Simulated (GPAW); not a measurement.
Set up this calculation in GPAW 26.7.0, as an ASE script.

| Item | Value |
| --- | --- |
| Task | relaxation of cell and atoms |
| Functional | PBEsol |
| Potentials or basis | PAW data sets generated in the run's folder for this functional |
| Cutoff | 600 eV |
| Basis | pw |
| k mesh | 7 × 7 × 7 |
| Occupations | fermi-dirac, width 0.05 eV |
| Spin | no spin polarisation |
| Maxiter | 150 |
| Optimizer | BFGS |
| Fmax | 0.01 eV/Å |
| Max steps | 60 |
| Convergence | density=1e-05 forces=0.0001 |

CdTe:

```xyz
2
Lattice="0.0000 3.2050 3.2050 3.2050 0.0000 3.2050 3.2050 3.2050 0.0000" Properties=species:S:1:pos:R:3 pbc="T T T"
Te    4.8075    4.8075    4.8075
Cd    0.0000    0.0000    0.0000
```

The input as run:

run.py

```python
from ase import Atoms
from ase.filters import FrechetCellFilter
from ase.io import write
from ase.optimize import BFGS
from gpaw import GPAW, PW, setup_paths

setup_paths.insert(0, '.')

atoms = Atoms(['Te', 'Cd'],
              cell=[[0.0, 3.205, 3.205],
                    [3.205, 0.0, 3.205],
                    [3.205, 3.205, 0.0]],
              scaled_positions=[[0.75, 0.75, 0.75],
                                [0.0, 0.0, 0.0]],
              pbc=True)

calc = GPAW(mode=PW(600),
            xc='PBEsol',
            kpts={'size': (7, 7, 7), 'gamma': True},
            occupations={'name': 'fermi-dirac', 'width': 0.05},
            nbands=18,
            convergence={'density': 1e-05, 'forces': 0.0001},
            maxiter=150,
            txt='gpaw.txt')
atoms.calc = calc
opt = BFGS(FrechetCellFilter(atoms), trajectory='relax.traj', logfile='-')
done = opt.run(fmax=0.01, steps=60)
calc.write('gs.gpw')
write('result.traj', atoms)
print('Converged:', done)
print('Cell:', atoms.cell.cellpar().round(4))
print('Volume:', round(atoms.get_volume(), 4))
print(atoms.get_scaled_positions().round(5))
```

Potentials or basis: PAW data sets generated in the run's folder for this functional, pw.

Run with:

```sh
$ gpaw-setup -f PBEsol Cd Te
$ OMP_NUM_THREADS=1 python run.py
```

Results of the run:

```
Relaxed volume                         : 33.83 Å³/atom
Relaxed cell                           : a = 4.574 Å, b = 4.574 Å, c = 4.574 Å, α = 60.00°, β = 60.00°, γ = 60.00°
Space group after relaxing (to 0.05 Å) : F-43m (No. 216)
Energy gained by relaxing              : 3.6 meV/atom
Ionic steps                            : 3
Pressure after relaxing                : 0.0 GPa
Band gap on the k mesh                 : 0.68 eV, direct
```

Caveat: the real-space grid changes only in steps as the cell moves; spin-orbit coupling is left out, which moves the levels of the heavy elements.

Wall time 54 s on 1 thread of Arm Neoverse V1, on a shared host, peak memory 0.2 GiB.
